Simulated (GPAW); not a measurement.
Sn:

```xyz
2
Lattice="0.0000 3.2333 3.2333 3.2333 0.0000 3.2333 3.2333 3.2333 0.0000" Properties=species:S:1:pos:R:3 pbc="T T T"
Sn    4.8500    4.8500    4.8500
Sn    3.2333    3.2333    3.2333
```

This isn't the form of Sn at room conditions, which is tetragonal (white tin).

```yaml
Program: GPAW 26.7.0
Task: relaxation of cell and atoms
Functional: PBE
Dispersion: D4
Potentials_or_basis: GPAW PAW data sets (gpaw-data 1.2.1)
Cutoff: 600 eV
Basis: pw
k_mesh: 7 × 7 × 7
Occupations: fermi-dirac, width 0.05 eV
Spin: no spin polarisation
```

At the start: pressure 1.8 GPa; volume 33.80 Å³/atom.

Task: How do energy, volume and symmetry change on relaxing?

Result: Over 3 steps the energy falls by 7.2 meV/atom and the volume is 35.09 Å³/atom (+3.8 %); space group Fd-3m (No. 227, to 0.05 Å).

The path:
| step | energy change (eV) | largest force (eV/Å) | pressure (GPa) | volume (Å³) |
| --- | --- | --- | --- | --- |
| 1 | 0.0000 | 0.0000 | 1.77 | 67.61 |
| 2 | -0.0054 | 0.0000 | 1.38 | 68.15 |
| 3 | -0.0144 | 0.0000 | 0.07 | 70.18 |

Final structure:
```
Sn
1.0
     0.00000    3.27384    3.27384
     3.27384    0.00000    3.27384
     3.27384    3.27384    0.00000
Sn
2
Direct
  0.75000 0.75000 0.75000
  0.50000 0.50000 0.50000
```

Caveat: the real-space grid changes only in steps as the cell moves; pairwise dispersion overbinds metals, which lowers pressure and volume.

Run time: the PBE+D4 cell relaxation behind this (2 atoms in its input) took 1.7 min (wall time) on one thread of Arm Neoverse N1. The host was shared with other jobs, which can slow a run.
